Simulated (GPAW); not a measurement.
TiSi:

```
CELL_PARAMETERS angstrom
1.81618 -2.11762 0.00000
1.81618 2.11762 0.00000
0.00000 0.00000 3.80393
ATOMIC_POSITIONS crystal
Ti 0.50000 0.50000 0.00000
Si 0.00000 0.00000 0.50000
```

The cell comes from a database or a generator and needn't be the stable form of this composition.

| Item | Value |
| --- | --- |
| Program | GPAW 26.7.0 |
| Task | relaxation of cell and atoms |
| Functional | PBE |
| Dispersion | D3(BJ) |
| Potentials or basis | GPAW PAW data sets (gpaw-data 1.2.1) |
| Cutoff | 600 eV |
| Basis | pw |
| k mesh | 7 × 7 × 5 |
| Occupations | fermi-dirac, width 0.05 eV |
| Spin | no spin polarisation |

At the start: pressure -6.4 GPa; volume 14.63 Å³/atom.

Task: Where does the relaxation end?

Result: Over 32 steps the energy falls by 15.1 meV/atom and the volume is 13.91 Å³/atom (-4.9 %); space group Cmmm (No. 65, to 0.05 Å).

The path:
```
step  energy change (eV)  largest force (eV/Å)  pressure (GPa)  volume (Å³)
   1              0.0000                0.0000           -6.39        29.26
   2             -0.0089                0.0000           -5.29        29.00
   3             -0.0204                0.0000           -3.17        28.55
   4             -0.0261                0.0000           -0.33        27.98
   5             -0.0228                0.0000            2.51        27.46
   6             -0.0233                0.0000            2.37        27.48
   7             -0.0243                0.0000            2.10        27.52
   8             -0.0255                0.0000            1.72        27.58
   9             -0.0268                0.0000            1.25        27.66
  10             -0.0279                0.0000            0.72        27.75
  11             -0.0289                0.0000            0.17        27.84
  12             -0.0294                0.0000           -0.35        27.93
  13             -0.0297                0.0000           -0.81        28.00
  14             -0.0297                0.0000           -0.80        28.00
  15             -0.0297                0.0000           -0.78        28.00
  16             -0.0298                0.0000           -0.74        27.99
  17             -0.0298                0.0000           -0.70        27.98
  18             -0.0298                0.0000           -0.64        27.97
  19             -0.0298                0.0000           -0.58        27.96
  20             -0.0298                0.0000           -0.51        27.94
  21             -0.0299                0.0000           -0.42        27.93
  22             -0.0299                0.0000           -0.32        27.91
  23             -0.0298                0.0000           -0.20        27.89
  24             -0.0298                0.0000           -0.07        27.86
  25             -0.0298                0.0000            0.06        27.83
  26             -0.0297                0.0000            0.18        27.81
  27             -0.0297                0.0000            0.28        27.79
  28             -0.0298                0.0000            0.33        27.77
  29             -0.0298                0.0000            0.34        27.77
  30             -0.0299                0.0000            0.28        27.77
  31             -0.0300                0.0000            0.15        27.79
  32             -0.0302                0.0000           -0.03        27.82
```

Final structure:
```
CELL_PARAMETERS angstrom
1.81692 -2.03339 0.00000
1.81692 2.03339 0.00000
0.00000 0.00000 3.76472
ATOMIC_POSITIONS crystal
Ti 0.50000 0.50000 0.00000
Si 0.00000 0.00000 0.50000
```

Caveat: the real-space grid changes only in steps as the cell moves; pairwise dispersion overbinds metals, which lowers pressure and volume.

The PBE+D3(BJ) cell relaxation behind this (2 atoms in its input) took 2.3 min of wall time on one thread of Intel Xeon 6975P-C (Granite Rapids). The host was shared with other jobs, which can slow a run.
